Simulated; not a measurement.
# AuCN: what changed settings do, part 2 of 2

Aim: change settings of a sound input for AuCN at random, sound and unsound, see how each run ends, and step back from each failure until it runs.

DFT PBE, scalar-relativistic, plane waves, PAW for the reference; the trials change it, as their inputs show. The steps go on from the part before.

These settings were drawn at random to show what each does; none of the numbers is a converged property of the crystal.

The input of step 2, to which the differences refer:

```yaml
crystal:
  lattice:
    - [3.661579871, 0.0, 0.0]
    - [-1.8307899355, 3.1710211862, 0.0]
    - [0.0, 0.0, 5.113458]
  atoms:
    - { symbol: C, position: [0.0, 0.0, 0.39928] }
    - { symbol: Au, position: [0.0, 0.0, 0.019144] }
    - { symbol: "N", position: [0.0, 0.0, 0.627577] }
basis:
  ecutwfc: 420
kpoints:
  mp_grid: { grid: [6, 6, 4] }
hamiltonian:
  xc: pbe
scf:
  occupations: { method: gaussian, width: 0.1 }
output:
  forces: true
  stress: true
  eigenvalues: true
```

## Step 6: Trial 4

Changes to input.yaml since step 2:

```diff
@@ -9,4 +9,6 @@
     - { symbol: "N", position: [0.0, 0.0, 0.627577] }
+total_charge: 0.1
 basis:
   ecutwfc: 420
+  precision: f64
 kpoints:
@@ -15,4 +17,7 @@
   xc: pbe
+  dispersion: none
 scf:
   occupations: { method: gaussian, width: 0.1 }
+  max_iter: 80
+  convergence: { dr2_threshold: "1e-8 eV" }
 output:
```

The run is started by

```console
> dft run input.yaml --threads 1 --pin off --max-ram 1331MiB --backend cpu --events-out ev --progress --plain --runs-dir out
```

Standard output (excerpt; [...] marks lines left out):

```text
Warning: output.stress: scf.convergence.dr2_threshold = 1e-8 eV is looser than the 3e-10 eV advised for a printed stress (1e-10 eV for each atom of the cell: 3). What an SCF threshold leaves in a stress goes as its square root, and in the free energy as the threshold itself, and one [...]
Warning: RAYON_NUM_THREADS=1 ignored (pool sized by the plan → 1); use --threads N
[...]
Pseudopotentials: kind: paw
Pseudopotential: C, paw, valence charge 4, recommended cutoff 420 eV (normal), C.paw
Pseudopotential: Au, paw, valence charge 19, recommended cutoff 420 eV (normal), Au.paw
Pseudopotential: N, paw, valence charge 5, recommended cutoff 420 eV (normal), N.paw
Functional definition: PBE
[...]
Crystal: 3 atoms, lattice volume = 59.372 Å³
Basis set: ecut = 420 eV, 1157 PW (Γ), exchange–correlation on 50×50×72 points (8 copies of the dense FFT grid, shifted against one another)
Bands: 18, of which v1, the nominal top of the filled ones, is band 14 counted from 1 (13 counted from 0)
Symmetry: 12 space group operations
[...]
SCF iter   1: F=—  HF=-13783.649461 eV  |F-HF|=—  |Δ(HF+E_count)|=         —  Δρ=1.31e-2  dr2=1.19e-1  ethr=1.77e-3  ⟨swp⟩=5.7  Hψ=1877  notcnv=0
[...]
SCF iter   7: F=-13783.621505 eV  HF=-13783.621505 eV  |F-HF|=6.56e-9  |Δ(HF+E_count)|=   2.15e-7  Δρ=4.24e-6  dr2=7.21e-9  ethr=3.58e-11  ⟨swp⟩=4.0  Hψ=1808  notcnv=0
[...]
SCF converged after 7 iterations
Free energy (F): -13783.621505 eV
[...]
E sigma→0 (E₀):  -13783.619146 eV
Entropy (-TS):   -0.004718 eV (-1.573 meV/atom)
Fermi energy:    4.022785 eV
[...]
--- Forces (eV/Å), atoms counted from 1 ---
  atom   1  C      0.00000000    -0.00000000     0.24216390
  atom   2  Au     0.00000000     0.00000000    -0.00319939
  atom   3  N      0.00000000     0.00000000    -0.23900888
[...]
--- Stress (GPa, compression-positive) ---
       -0.189822       0.000000      -0.000000
        0.000000      -0.189822       0.000000
        0.000000       0.000000      -3.527543
  P = ⅓ Tr σ = -1.3024 GPa (-13.024 kbar)
--- Band table (eV; the first three rows and the last of 21) ---
  k-point 0: bands = ["-99.9272", "-51.8099", "-51.1366", "-51.1366", "-12.9608", "-3.3197", "-2.2174", "1.2067", "1.4024", "1.4024", "1.5841", "1.5841", "2.0643", "2.0643", "10.7249", "11.1222", "11.1222", "12.5869"]
[...]
```

It took 3.5 s on 1 thread of an x86-64 CPU, shared host; peak memory 0.34 GiB.

The run converges in 7 SCF iterations on 21 irreducible k-points: pressure -1.30 GPa (with the neutralising background of the charged cell), largest force 0.242 eV/Å, no gap on the mesh. It warns that the typed SCF threshold is loose for the stress.

## Step 7: Trial 5

Changes to input.yaml since step 2:

```diff
@@ -12,3 +12,3 @@
 kpoints:
-  mp_grid: { grid: [6, 6, 4] }
+  mp_grid: { grid: [4, 3, 2], shift: [0.5, 0.5, 0] }
 hamiltonian:
@@ -16,3 +16,6 @@
 scf:
-  occupations: { method: gaussian, width: 0.1 }
+  occupations: { method: cold, width: "0.005 Ry" }
+  mixing: { beta: 0.075, preconditioner: ldos, q_tf: 0.93 }
+  initial_density: { chi_scale: 0, normalization: atom }
+  max_iter: 91
 output:
```

The run is started by

```console
> dft run input.yaml --threads 1 --pin off --max-ram 1331MiB --backend cpu --events-out ev --progress --plain --runs-dir out
```

Standard output:

```text
Error: inconsistent input (scf.mixing.q_tf, scf.mixing.preconditioner): is only consumed by preconditioner: auto | kerker | kerker_dos | resta | local_kerker
```

It took 0.03 s on 1 thread, shared host; peak memory 0.04 GiB.

The program refuses the input.

## Step 8: Trial 5, with the mixing set back

Changes to input.yaml since step 7:

```diff
@@ -17,4 +17,2 @@
   occupations: { method: cold, width: "0.005 Ry" }
-  mixing: { beta: 0.075, preconditioner: ldos, q_tf: 0.93 }
-  initial_density: { chi_scale: 0, normalization: atom }
   max_iter: 91
```

The run is started by

```console
> dft run input.yaml --threads 1 --pin off --max-ram 1331MiB --backend cpu --events-out ev --progress --plain --runs-dir out
```

Standard output (excerpt; [...] marks lines left out):

```text
Warning: crystal.symmetry: narrowed to the stabiliser of the k-point mesh — unitary ops 12 → 2; excluded 10 operations that carry a point of the 4×3×2 mesh (shift [0.5, 0.5, 0]) off the mesh (the run samples exactly the mesh kpoints.mp_grid names, as under crystal.symmetry.detect: false, [...]
Warning: RAYON_NUM_THREADS=1 ignored (pool sized by the plan → 1); use --threads N
[...]
Pseudopotentials: kind: paw
Pseudopotential: C, paw, valence charge 4, recommended cutoff 420 eV (normal), C.paw
Pseudopotential: Au, paw, valence charge 19, recommended cutoff 420 eV (normal), Au.paw
Pseudopotential: N, paw, valence charge 5, recommended cutoff 420 eV (normal), N.paw
Functional definition: PBE
[...]
Crystal: 3 atoms, lattice volume = 59.372 Å³
Basis set: ecut = 420 eV, 1157 PW (Γ), exchange–correlation on 50×50×72 points (8 copies of the dense FFT grid, shifted against one another)
Bands: 18, of which v1, the nominal top of the filled ones, is band 14 counted from 1 (13 counted from 0)
Symmetry: 2 space group operations
k-points: 12 of 24
[...]
Free energy (F): -13783.054598 eV
[...]
E sigma→0 (E₀):  -13783.054598 eV
Fermi energy:    5.427730 eV
Step filling:    the computed levels leave a gap of 2.3260 eV = 34.2 smearing widths at the electron count; against every level under it full and every level over it empty, smearing changes F+E_penalty+E_count by +5.60e-131 meV and its σ→0 estimate by -3.18e-127 meV
[...]
--- Forces (eV/Å), atoms counted from 1 ---
  atom   1  C      0.00000000     0.00000000     0.75136203
  atom   2  Au     0.00000000     0.00000000     0.11602685
  atom   3  N      0.00000000     0.00000000    -0.86731671
[...]
--- Stress (GPa, compression-positive) ---
        0.061908      -0.365470       0.000000
       -0.365470       0.943951       0.000000
        0.000000       0.000000      -0.970891
  P = ⅓ Tr σ = 0.0117 GPa (0.117 kbar)
--- Band table (eV; the first three rows and the last of 12) ---
  k-point 0: bands = ["-99.6338", "-51.5198", "-50.8678", "-50.8524", "-12.9172", "-3.1937", "-2.0390", "0.7941", "1.2979", "1.4063", "1.5958", "2.1489", "2.2913", "2.8310", "10.3728", "10.6174", "10.9294", "13.1923"]
[...]
```

Wall time 3 s (1 thread of an x86-64 CPU, shared host); peak memory 0.31 GiB.

The run converges in 7 SCF iterations on 12 irreducible k-points: energy 50.0 meV per atom above the reference, pressure 0.01 GPa, largest force 0.867 eV/Å, gap between the k-points 2.33 eV. It warns that the mesh lowers the symmetry.

## Step 9: Trial 6

Changes to input.yaml since step 2:

```diff
@@ -15,2 +15,5 @@
   xc: pbe
+  hubbard:
+    sites: [{ species: Au, l: d, u_eff: 0.78 }]
+    projectors: ortho-atomic
 scf:
@@ -18,3 +21,3 @@
 output:
-  forces: true
+  forces: false
   stress: true
```

The run is started by

```console
> dft run input.yaml --threads 1 --pin off --max-ram 1331MiB --backend cpu --events-out ev --progress --plain --runs-dir out
```

Standard output (excerpt; [...] marks lines left out):

```text
Warning: RAYON_NUM_THREADS=1 ignored (pool sized by the plan → 1); use --threads N
[...]
Pseudopotentials: kind: paw
Pseudopotential: C, paw, valence charge 4, recommended cutoff 420 eV (normal), C.paw
Pseudopotential: Au, paw, valence charge 19, recommended cutoff 420 eV (normal), Au.paw
Pseudopotential: N, paw, valence charge 5, recommended cutoff 420 eV (normal), N.paw
Functional definition: PBE
[...]
Crystal: 3 atoms, lattice volume = 59.372 Å³
Basis set: ecut = 420 eV, 1157 PW (Γ)
Bands: 18, of which v1, the nominal top of the filled ones, is band 14 counted from 1 (13 counted from 0)
Symmetry: 12 space group operations
Space group: P6mm (ITA 183), of the structure as read, at distance tolerance 3.9e-5 Å
k-points: 21 of 144 (time reversal used)
[...]
SCF iter   1: F=—  HF=-13784.660402 eV  |F-HF|=—  |Δ(HF+E_count)|=         —  Δρ=9.63e-2  dr2=5.82e0  ethr=3.10e-3  ⟨swp⟩=5.4  Hψ=1727  notcnv=0
[...]
SCF iter   9: F=-13783.030030 eV  HF=-13783.030030 eV  |F-HF|=4.94e-8  |Δ(HF+E_count)|=   3.63e-7  Δρ=7.53e-6  dr2=4.23e-8  ethr=3.57e-10  ⟨swp⟩=6.8  Hψ=1867  notcnv=0
[...]
SCF converged after 9 iterations
Free energy (F): -13783.030030 eV
[...]
E sigma→0 (E₀):  -13783.030030 eV
Fermi energy:    5.167514 eV
[...]
--- Stress (GPa, compression-positive) ---
        0.367273       0.000000       0.000000
       -0.000000       0.367273       0.000000
        0.000000      -0.000000      -2.391767
  P = ⅓ Tr σ = -0.5524 GPa (-5.524 kbar)
--- Band table (eV; the first three rows and the last of 21) ---
  k-point 0: bands = ["-99.6267", "-51.5088", "-50.8520", "-50.8520", "-13.0455", "-3.3504", "-2.2372", "1.2348", "1.2790", "1.2790", "1.4921", "1.4921", "1.9050", "1.9050", "10.7446", "11.0677", "11.0677", "12.4823"]
[...]
Occupation matrices written to <dir>
```

Wall time 4.4 s (1 thread of an x86-64 CPU, shared host); peak memory 0.33 GiB.

The run converges in 9 SCF iterations on 21 irreducible k-points: pressure -0.55 GPa, gap between the k-points 1.93 eV. Under a U the state reached may not be the lowest.

## Step 10: Trial 7

Changes to input.yaml since step 2:

```diff
@@ -14,3 +14,3 @@
 hamiltonian:
-  xc: pbe
+  xc: revpbe
 scf:
```

The run is started by

```console
> dft run input.yaml --threads 1 --pin off --max-ram 1331MiB --backend cpu --events-out ev --progress --plain --runs-dir out
```

Standard output (excerpt; [...] marks lines left out):

```text
[...]
SCF converged after 8 iterations
Free energy (F): -13795.561682 eV
[...]
E sigma→0 (E₀):  -13795.561682 eV
Fermi energy:    5.363747 eV
[...]
--- Forces (eV/Å), atoms counted from 1 ---
  atom   1  C      0.00000000     0.00000000     0.03499814
  atom   2  Au     0.00000000    -0.00000000     0.08056641
  atom   3  N      0.00000000     0.00000000    -0.11558513
[...]
--- Stress (GPa, compression-positive) ---
        1.640822      -0.000000      -0.000000
        0.000000       1.640822      -0.000000
       -0.000000      -0.000000      -0.319305
  P = ⅓ Tr σ = 0.9874 GPa (9.874 kbar)
--- Band table (eV; the first three rows and the last of 21) ---
  k-point 0: bands = ["-99.5734", "-51.4794", "-50.8112", "-50.8112", "-12.9634", "-3.1617", "-2.1364", "1.4704", "1.5346", "1.5346", "1.7412", "1.7412", "2.3346", "2.3346", "10.9517", "11.2269", "11.2269", "12.8766"]
[...]
```

Run time: 4.2 s. Hardware: 1 thread of an x86-64 CPU, shared host; peak memory 0.33 GiB.

The run converges in 8 SCF iterations on 21 irreducible k-points: pressure 0.99 GPa, largest force 0.116 eV/Å, gap between the k-points 1.94 eV. Forces of this functional on these PAW sets can be off by 10 %.

## Step 11: Results

What follows sums up all 2 parts.

| trial | keys drawn | first outcome | set back | last run, energy against the reference (per atom) | its CPU time |
| --- | --- | --- | --- | --- | --- |
| 1 | the wavefunction cutoff, the k-points, the density cutoff | converged | none | 16.3 meV | 2.6 s |
| 2 | the SCF limits, the k-points, the occupations, the solver | converged | none | 49.9 meV | 3.2 s |
| 3 | the wavefunction cutoff, the mixing, the functional | converged | none | n/a | 3.7 s |
| 4 | the charge, the dispersion correction, the SCF limits, the grid and accuracy keys | converged | none | n/a | 3.5 s |
| 5 | the k-points, the mixing, the occupations | refused | the mixing | 50.0 meV | 3 s |
| 6 | the Hubbard term, the outputs asked | converged | none | n/a | 4.4 s |
| 7 | the functional | converged | none | n/a | 4.2 s |

Of the 7 drawn inputs in this table 6 converged at once. Energies (at zero smearing) are compared only where functional, U, dispersion, potentials, charge, fields and number of atoms are the reference's. The inputs are trials, many of them unsound on purpose. Their numbers show the effect of the settings and aren't properties of the material.
